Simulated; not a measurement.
# Nb2O5 (C2/m): relaxation of the atoms with PBE

Aim: the relaxation of the atoms of Nb2O5 with PBE.

Everything below comes from runs of the program. Logs are shortened: lines on timing, memory, paths and dates and some standing lists are left out, and cuts for length are marked.

### Step 1. The structure

The structure is monoclinic, space group C2/m (No. 12). The conventional cell has a = 13.007 Å, b = 3.859 Å, c = 4.019 Å, α = 90.00°, β = 90.84°, γ = 90.00°. Around Nb (site symmetry m) lie 4 O at 1.80 to 2.01 Å. Around O (site symmetry m) lie 3 Nb at 2.01 to 2.21 Å. O (site symmetry 2/m) is surrounded by 2 Nb at 1.92 Å. Around O (site symmetry m) lie 1 Nb at 1.80 Å.

The cell comes from a database or a generator and needn't be the stable form of this composition.

### Step 2. Relaxation of the atoms, PBE

The input, input.yaml:

```yaml
crystal:
  lattice:
    - [6.50374274, -1.9294121456, 0.0]
    - [6.50374274, 1.9294121456, 0.0]
    - [-0.0588419204, 0.0, 4.0181868313]
  atoms:
    - { symbol: Nb, position: [0.14652102, 0.14652102, 0.06806072] }
    - { symbol: Nb, position: [0.85347898, 0.85347898, 0.93193928] }
    - { symbol: O, position: [0.31489838, 0.31489838, 0.99456797] }
    - { symbol: O, position: [0.68510162, 0.68510162, 0.00543203] }
    - { symbol: O, position: [0.0, 0.0, 0.0] }
    - { symbol: O, position: [0.149038, 0.149038, 0.51562655] }
    - { symbol: O, position: [0.850962, 0.850962, 0.48437345] }
hamiltonian:
  xc: pbe
  pseudopotentials: { kind: paw }
kpoints:
  mp_grid: { grid: [5, 5, 5] }
scf:
  occupations: { method: fermi_dirac, width: 0.05 }
output:
  forces: true
  stress: true
  eigenvalues: true
  write_density: true
  write_potential: true
  elf: true
  volumetric_format: npy
relax:
  f_tol: 0.01
  max_steps: 40
```

Potentials or basis: built-in PAW.

Started as:

```console
dft run input.yaml --threads 4 --pin off --max-ram 11264MiB --backend cpu --events-out ev --progress --plain --runs-dir out
```

The program printed:

```text
Warning: output.stress: scf.convergence.dr2_threshold = 1e-7 eV (the SCF's general default) is looser than the 7e-10 eV advised for a printed stress (1e-10 eV for each atom of the cell: 7). What an SCF threshold leaves in a stress goes as its square root, and in the free energy as the threshold itself, and one threshold admits the most on a small cell: of the crystals measured, under no hybrid functional and no lock of the moments, on runs that ended without the residual-converged pass, on stresses that held no estimate of that error, the worst erred by over 100 MPa in a component at 1e-7 eV an atom and by under 5 at 1e-10. Every solve of this run answers to scf.convergence.dr2_threshold, and the tensor of one is reported: a single SCF on the reported geometry and on this run's grids (its basis.xc_grid and basis.ecutrho_ratio typed), with scf.convergence.dr2_threshold at 7e-10 eV or tighter, prints it and tightens no other solve. Else set scf.convergence.dr2_threshold to 7e-10 eV or tighter. The threshold is an SCF's pass mark: one that does not reach it within its budget of iterations ends unconverged, or closes short of it on a stop that the run arms, and scf.convergence.dr2_threshold's page says what that costs each kind of run
Warning: RAYON_NUM_THREADS=4 ignored (pool sized by the plan → 4); use --threads N
Engine: dft, aarch64-unknown-linux-gnu
Pseudopotentials: kind: paw
Pseudopotential: Nb, paw, valence charge 13, recommended cutoff 420 eV (normal), Nb.paw
Pseudopotential: O, paw, valence charge 6, recommended cutoff 420 eV (normal), O.paw
Functional definition: PBE
  parameter kappa = 0.804
  parameter beta = 0.06672455060314922
  exchange = pbe_x(kappa = kappa, mu = beta*pi^2/3)
  correlation = pbe_c(beta = beta)
Crystal: 7 atoms, lattice volume = 100.844 Å³
Basis set: ecut = 420 eV, 1981 PW (Γ), exchange–correlation on 96×96×54 points (8 copies of the dense FFT grid, shifted against one another)
Bands: 35, of which v1, the nominal top of the filled ones, is band 28 counted from 1 (27 counted from 0)
Symmetry: 4 space group operations
Space group: C2/m (ITA 12), of the structure as read, at distance tolerance 4.7e-5 Å
k-points: 39 of 125
Non-local potential: Nb, projectors of the file, l = 0: 3, l = 1: 2, l = 2: 2, l = 3: 1
Non-local potential: O, projectors of the file, l = 0: 2, l = 1: 2, l = 2: 1
PAW form: soft (Blöchl's): semilocal exchange-correlation on the pseudo side does not see the compensation charge
PAW one-centre angular grid: Nb, 590 points (default); XC on 64 Gauss nodes
PAW one-centre angular grid: O, 110 points (default); XC on 64 Gauss nodes
Initial density: superposition of atomic densities (neutral atoms: chi_scale 0, normalization atom), corrected by the library's trained network
Initial wavefunctions: pseudopotential atomic-orbital guess
Functional: x = pbe(κ = 0.804, μ = 0.2195149727645171), c = pbe(β = 0.06672455060314922)
SCF iter   1: F=—  HF=-11948.018510 eV  |F-HF|=—  |Δ(HF+E_count)|=         —  Δρ=4.03e-3  dr2=1.21e-2  ethr=1.77e-3  ⟨swp⟩=6.2  Hψ=5497  notcnv=0
preconditioner: auto → Resta (q_TF=auto, 2.474 Å⁻¹)  ε∞=6.0  [insulator: Δε(μ)=2.294 eV  Ē_g=10.473 eV  σ=0.050 eV  W_gap=1.00  n_scr=28 (ndim 8)  ℏωp=23.4 eV  f_vac=0.167  D(μ)=0.00/eV (n_scr^D=0)  ε∞_Penn≈6.0]
SCF iter   2: F=—  HF=-11948.018924 eV  |F-HF|=—  |Δ(HF+E_count)|=   4.14e-4  Δρ=2.03e-3  dr2=2.45e-3  ethr=2.16e-5  ⟨swp⟩=2.1  Hψ=2416  notcnv=0  defer=4
SCF iter   3: F=—  HF=-11948.018895 eV  |F-HF|=—  |Δ(HF+E_count)|=   2.88e-5  Δρ=1.01e-3  dr2=5.39e-4  ethr=4.38e-6  ⟨swp⟩=2.0  Hψ=1918  notcnv=0  defer=4
SCF iter   4: F=—  HF=-11948.019220 eV  |F-HF|=—  |Δ(HF+E_count)|=   3.25e-4  Δρ=4.67e-4  dr2=1.63e-4  ethr=9.63e-7  ⟨swp⟩=2.8  Hψ=2140  notcnv=0  defer=4
SCF iter   5: F=—  HF=-11948.019286 eV  |F-HF|=—  |Δ(HF+E_count)|=   6.54e-5  Δρ=1.38e-4  dr2=1.54e-5  ethr=2.91e-7  ⟨swp⟩=2.1  Hψ=1955  notcnv=0  defer=4
SCF iter   6: F=-11948.019300 eV  HF=-11948.019298 eV  |F-HF|=1.64e-6  |Δ(HF+E_count)|=   1.22e-5  Δρ=3.33e-5  dr2=1.37e-6  ethr=4.46e-9  ⟨swp⟩=11.6  Hψ=11096  notcnv=0
SCF 1 converged in 6 iterations: F = -11948.019300 eV  dr2 = 1.37e-6
relax step   1: F+E_penalty+E_count = -11948.01929966 eV  Δ(F+E_penalty+E_count) = +0.000e0 eV  max|allowed force component| = 5.303e-1 eV/Å  Δτ_max = 0.0000 Å  (6 SCF iters, dr2 threshold 2.50e-6 eV, accepted)
Initial density: handed on by an earlier stage of this run
Initial wavefunctions: those handed on with the density
iter 1 solved again at ethr=2.96e-5 eV; its pass at ethr=3.10e-3 eV (dr2=1.66e-2 eV) is discarded
SCF iter   1: F=—  HF=-11948.033417 eV  |F-HF|=—  |Δ(HF+E_count)|=         —  Δρ=5.40e-3  dr2=1.66e-2  ethr=2.96e-5  ⟨swp⟩=1.3  Hψ=4237  notcnv=0  defer=52
preconditioner: auto → Resta (q_TF=auto, 2.474 Å⁻¹)  ε∞=5.9  [insulator: Δε(μ)=2.347 eV  Ē_g=10.516 eV  σ=0.050 eV  W_gap=1.00  n_scr=28 (ndim 8)  ℏωp=23.4 eV  f_vac=0.167  D(μ)=0.00/eV (n_scr^D=0)  ε∞_Penn≈5.9]
SCF iter   2: F=—  HF=-11948.031175 eV  |F-HF|=—  |Δ(HF+E_count)|=   2.24e-3  Δρ=2.81e-3  dr2=4.08e-3  ethr=2.96e-5  ⟨swp⟩=2.0  Hψ=2035  notcnv=0  defer=52
SCF iter   3: F=—  HF=-11948.030833 eV  |F-HF|=—  |Δ(HF+E_count)|=   3.41e-4  Δρ=1.53e-3  dr2=1.45e-3  ethr=7.29e-6  ⟨swp⟩=2.0  Hψ=1979  notcnv=0  defer=52
SCF iter   4: F=—  HF=-11948.030698 eV  |F-HF|=—  |Δ(HF+E_count)|=   1.35e-4  Δρ=1.91e-4  dr2=2.67e-5  ethr=2.60e-6  ⟨swp⟩=2.8  Hψ=2266  notcnv=0  defer=52
SCF iter   5: F=—  HF=-11948.030711 eV  |F-HF|=—  |Δ(HF+E_count)|=   1.20e-5  Δρ=1.30e-4  dr2=1.45e-5  ethr=3.14e-8  ⟨swp⟩=15.7  Hψ=11868  notcnv=0
SCF iter   6: F=-11948.030710 eV  HF=-11948.030710 eV  |F-HF|=6.20e-7  |Δ(HF+E_count)|=   7.68e-7  Δρ=2.87e-5  dr2=8.26e-7  ethr=2.59e-8  ⟨swp⟩=11.0  Hψ=10874  notcnv=0
[... 15 lines left out ...]
SCF 4 converged in 5 iterations: F = -11948.032828 eV  dr2 = 1.30e-6
relax step   4: F+E_penalty+E_count = -11948.03282769 eV  Δ(F+E_penalty+E_count) = -5.274e-4 eV  max|allowed force component| = 1.669e-2 eV/Å  Δτ_max = 0.0065 Å  (5 SCF iters, dr2 threshold 1.85e-6 eV, accepted)
SCF iter   1: F=—  HF=-11948.033323 eV  |F-HF|=—  |Δ(HF+E_count)|=         —  Δρ=1.28e-4  dr2=1.04e-5  ethr=1.22e-7  ⟨swp⟩=2.1  Hψ=2928  notcnv=0
preconditioner: auto → Resta (q_TF=auto, 2.474 Å⁻¹)  ε∞=5.9  [insulator: Δε(μ)=2.427 eV  Ē_g=10.558 eV  σ=0.050 eV  W_gap=1.00  n_scr=28 (ndim 8)  ℏωp=23.4 eV  f_vac=0.168  D(μ)=0.00/eV (n_scr^D=0)  ε∞_Penn≈5.9]
SCF iter   2: F=—  HF=-11948.032843 eV  |F-HF|=—  |Δ(HF+E_count)|=   4.80e-4  Δρ=6.37e-5  dr2=2.89e-6  ethr=1.85e-8  ⟨swp⟩=2.0  Hψ=2643  notcnv=0
SCF iter   3: F=—  HF=-11948.032843 eV  |F-HF|=—  |Δ(HF+E_count)|=   3.41e-7  Δρ=3.34e-5  dr2=7.80e-7  ethr=5.16e-9  ⟨swp⟩=2.0  Hψ=1877  notcnv=0
SCF iter   4: F=—  HF=-11948.032843 eV  |F-HF|=—  |Δ(HF+E_count)|=   3.02e-8  Δρ=1.86e-5  dr2=2.24e-7  ethr=1.39e-9  ⟨swp⟩=2.4  Hψ=1935  notcnv=0
SCF iter   5: F=-11948.032843 eV  HF=-11948.032843 eV  |F-HF|=3.86e-9  |Δ(HF+E_count)|=   1.92e-8  Δρ=4.73e-6  dr2=2.80e-8  ethr=1.79e-10  ⟨swp⟩=11.3  Hψ=8875  notcnv=0
SCF 5 converged in 5 iterations: F = -11948.032843 eV  dr2 = 2.80e-8
relax step   5: F+E_penalty+E_count = -11948.03284300 eV  Δ(F+E_penalty+E_count) = -1.532e-5 eV  max|allowed force component| = 8.053e-3 eV/Å  Δτ_max = 0.0009 Å  (5 SCF iters, accepted)
SCF converged after 5 iterations
Free energy (F): -11948.032843 eV
Harris-Foulkes:  -11948.032843 eV  (|F-HF|=3.86e-9)
Internal energy: -11948.032843 eV  (E = F + TS)
E sigma→0 (E₀):  -11948.032843 eV
Fermi energy:    7.144362 eV
--- Per-component energies (eV) ---
  E_band       = -499.452013
  E_kinetic    = 1658.482393
  E_local      = -4769.473842  (includes V_loc(G=0)·N_el)
  E_nonlocal   = 469.266982
  E_hartree    = 1712.553934
  E_xc         = -718.057873
  E_vxc        = -893.556672  (∫ρ·V_xc dr)
  E_paw        = -6933.626390  (= ΣΔE_a)
  E_vpaw       = -389.287024  (= ΣTr[D̂ρ^β])
  E_aug_tail   = 0.012215  (compensation charges beyond the density's cutoff)
  E_ewald      = -3367.190263
  E_smearing   = -0.000000  (= −TS)
  E_closure    = 0.000000  (closes the sum)
  Σ components = -11948.032843   (vs F -11948.032843, Δ=0.00e0)
--- Forces (eV/Å), atoms counted from 1 ---
  atom   1  Nb     0.00805297     0.00000000    -0.00065106
  atom   2  Nb    -0.00805297     0.00000000     0.00065106
  atom   3  O      0.00152593     0.00000000    -0.00025856
  atom   4  O     -0.00152593     0.00000000     0.00025856
  atom   5  O      0.00000000     0.00000000     0.00000000
  atom   6  O     -0.00116457     0.00000000    -0.00005511
  atom   7  O      0.00116457     0.00000000     0.00005511
  max |Σ_I F_I| component: 2.17e-19 eV/Å
--- Stress (GPa, compression-positive) ---
       -1.032071       0.000000       0.191085
        0.000000      -1.384465       0.000000
        0.191083       0.000000       0.059615
  P = ⅓ Tr σ = -0.7856 GPa (-7.856 kbar)
--- Band table (eV; the first three rows and the last of 39) ---
  k-point 0: bands = ["-48.7833", "-48.7630", "-25.1323", "-24.9815", "-24.9694", "-24.8929", "-24.8307", "-24.8283", "-11.6562", "-11.0740", "-10.4541", "-10.3958", "-10.3543", "1.5671", "1.6183", "1.6664", "3.2372", "3.2572", "3.7510", "3.9978", "4.0680", "4.3016", "4.5243", "4.5787", "4.7525", "4.9356", "5.0667", "5.2270", "8.5121", "8.8649", "9.1332", "10.3463", "10.4938", "11.1459", "11.4433"]
  k-point 1: bands = ["-48.7826", "-48.7624", "-25.1307", "-25.0221", "-25.0080", "-24.8914", "-24.8302", "-24.8270", "-11.6216", "-11.0630", "-10.4309", "-10.1214", "-10.0306", "1.5062", "1.5981", "1.6335", "2.4812", "2.8985", "3.2429", "3.4010", "3.7936", "4.0349", "4.3024", "4.4284", "4.6409", "4.7442", "4.7850", "5.2839", "8.9963", "9.4926", "9.7717", "10.6535", "10.6875", "11.1722", "11.9679"]
  k-point 2: bands = ["-48.7816", "-48.7615", "-25.1289", "-25.0866", "-25.0686", "-24.8889", "-24.8289", "-24.8249", "-11.5816", "-11.0501", "-10.4220", "-9.5677", "-9.4416", "1.0077", "1.4328", "1.5604", "1.6427", "1.7562", "2.2086", "3.1023", "3.4533", "3.9232", "3.9532", "4.0354", "4.3278", "4.7610", "4.8287", "5.7385", "9.4957", "10.4054", "10.7286", "11.2093", "11.3127", "11.3718", "12.6133"]
  k-point 38: bands = ["-48.7767", "-48.7639", "-25.0880", "-25.0843", "-25.0158", "-24.9915", "-24.9022", "-24.8507", "-11.1616", "-10.8889", "-10.4641", "-9.5351", "-9.4568", "0.8103", "0.8514", "1.3276", "1.4522", "2.1876", "2.3769", "2.6140", "3.4364", "3.4887", "3.7797", "4.1069", "4.2977", "5.2675", "5.4048", "5.7735", "8.9898", "10.1163", "10.5004", "10.8087", "10.9888", "11.4711", "11.7861"]
--- Relaxed structure (5 steps of the walk, 5 accepted, 0 SCFs on fresh bases) ---
  F+E_penalty+E_count = -11948.03284300 eV   max|allowed force component| = 8.053e-3 eV/Å
  atoms:
    - { symbol: Nb, position: [0.14620399828127179, 0.14620399828127179, 0.06512006190851684] }
    - { symbol: Nb, position: [0.8537960017187284, 0.8537960017187284, 0.9348799380914834] }
    - { symbol: O, position: [0.3153898502717261, 0.3153898502717261, 0.9963183772560256] }
    - { symbol: O, position: [0.684610149728274, 0.684610149728274, 0.0036816227439742393] }
    - { symbol: O, position: [1.3302425498535906e-21, 1.3302425498535906e-21, 3.08369981075621e-20] }
    - { symbol: O, position: [0.14801301278289092, 0.14801301278289092, 0.5080669459538623] }
    - { symbol: O, position: [0.8519869872171093, 0.8519869872171093, 0.4919330540461378] }
```

Run time: 11 s. Hardware: 4 threads of Arm Neoverse V1, shared host; peak memory 0.49 GiB.

Results:

```
Free energy                  : -11948.0328 eV
Energy gained by relaxing    : 1.9 meV/atom
Ionic steps                  : 5
Pressure after relaxing      : -0.8 GPa
Largest force after relaxing : 0.008 eV/Å
Band gap on the k mesh       : 2.43 eV, indirect (least direct gap 2.97 eV)
```

Forces in eV/Å, atoms in the order of the input:
```
Nb   0.008  0.000 -0.001
Nb  -0.008  0.000  0.001
O    0.002  0.000  0.000
O   -0.002  0.000  0.000
O    0.000  0.000  0.000
O   -0.001  0.000  0.000
O    0.001  0.000  0.000
```

Step by step:
```csv
step,energy change (eV),largest force (eV/Å)
1,0.0000,0.5335
2,-0.0114,0.2225
3,-0.0130,0.1073
4,-0.0135,0.0182
5,-0.0135,0.0081
```

Final structure:
```
Nb O
1.0
     6.50374   -1.92941    0.00000
     6.50374    1.92941    0.00000
    -0.05884    0.00000    4.01819
Nb O
2 5
Cartesian
  1.8979 0.0000 0.2617
  11.0507 0.0000 3.7565
  4.0438 0.0000 4.0034
  8.9048 0.0000 0.0148
  0.0000 0.0000 0.0000
  1.8954 0.0000 2.0415
  11.0533 0.0000 1.9767
```

Caveat: odd divisions of the mesh miss points on the zone boundary, where band edges often lie, so the gap on the mesh can be too wide; the pressure holds a Pulay correction of +0.6 GPa for the finite cutoff; the thresholds are loose for stress. As with any semilocal functional, this PBE gap is likely too small.
